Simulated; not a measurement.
RbCdF3 (Pm-3m) from a database of computed structures, relaxed with r2SCAN, was run under altered settings. All numbers are computed, without spin polarisation but where a row says otherwise.

```
CELL_PARAMETERS angstrom
4.41459 0.00000 0.00000
0.00000 4.41459 0.00000
0.00000 0.00000 4.41459
ATOMIC_POSITIONS crystal
Rb 0.00000 0.00000 0.00000
Cd 0.50000 0.50000 0.50000
F 0.00000 0.50000 0.50000
F 0.50000 0.00000 0.50000
F 0.50000 0.50000 0.00000
```

The base run's other keys:
```yaml
kpoints:
  mp_grid: { grid: [4, 4, 4] }
hamiltonian:
  xc: pbe
scf:
  occupations: { method: fixed }
  n_extra_bands: 5
```

It takes 6 iterations with 1743 plane waves at 420 eV and 10 k points, and leaves a mean stress of +3.29 GPa. The gap over this mesh is 3.226 eV. It ran on 4 threads of Intel(R) Xeon(R) Processor @ 2.50GHz (Skylake/Cascade Lake), with other jobs on the host.

Outcomes, with energy and stress as changes against the base:
```tsv
setting	outcome	ΔF (meV/atom)	Δ mean stress (GPa)	gap on the mesh (eV)	iterations	wall time
scf.occupations: methfessel_paxton 0.001	converged	0.0	0.00	3.226	7	1.3 s
crystal.symmetry.detect: false	converged	0.0	0.00	3.226	6	3.5 s
hamiltonian.dispersion: d3bj	converged	-151	-1.35	3.226	6	1.1 s
hamiltonian.xc: r2scan (cutoff then 500 eV)	converged	–	-3.25	3.957	7	3 s
hamiltonian.dispersion: d4	converged	-117	-1.01	3.226	6	1.3 s
kpoints.mp_grid.grid: [5, 5, 5]	converged	+0.2	0.00	3.443	6	1.2 s
scf.mixing.preconditioner: none	converged	0.0	0.00	3.226	7	1.4 s
scf.occupations: tetrahedron	converged, warned	0.0	–	3.226	7	1.2 s
basis.xc_grid: 3	converged	0.0	0.00	3.226	7	1.4 s
hamiltonian.xc: pbesol	converged	–	-3.45	3.052	6	1.1 s
basis.ecutwfc: 500	converged	-3.1	+0.01	3.227	6	1.5 s
hamiltonian.dispersion: d2	refused	–	–	–	–	0.05 s
```
A dash marks a value that wasn't obtained or can't be compared. Stress is positive in compression. The base took 1.2 s.

- hamiltonian.dispersion: d3bj. The free energy moves by -151 meV an atom, the mean stress by -1.35 GPa and the gap on the mesh by 0.000 eV (to 3.226). A pairwise correction adds to energy, forces and stress after the SCF and leaves the bands alone.
- hamiltonian.xc: r2scan. The cutoff follows the functional, from 420 to 500 eV. The mean stress moves by -3.25 GPa and the gap on the mesh by +0.731 eV (to 3.957). It's another functional on the same cell, so totals aren't comparable.
- hamiltonian.dispersion: d4. The free energy moves by -117 meV an atom, the mean stress by -1.01 GPa and the gap on the mesh by 0.000 eV (to 3.226). D4, pair terms with charge-dependent coefficients and a three-body term, adds to energy, forces and stress after the SCF and leaves the bands alone.
- Warned: band table not solved further, tetrahedron derivatives may miss energy slope.
- hamiltonian.xc: pbesol. The mean stress moves by -3.45 GPa and the gap on the mesh by -0.174 eV (to 3.052). It's another functional on the same cell, so totals aren't comparable.
- hamiltonian.dispersion: d2. It is rejected at once. Error: YAML parse error: line 16 column 15: hamiltonian.dispersion: `d2` is not `none`, `rvv10`, `d3bj`, `d3bjatm`, `d4` or a map `{method: …, s8: …, a1: …, a2_bohr: …}` (numbers without units, a2 in bohr) or `{method: …, functional: …}`

Within 1 meV an atom, 0.1 GPa and 0.005 eV of the base stay: scf.occupations: methfessel_paxton 0.001; crystal.symmetry.detect: false; scf.mixing.preconditioner: none; scf.occupations: tetrahedron; basis.xc_grid: 3.

The runs are scalar-relativistic, without spin-orbit coupling.
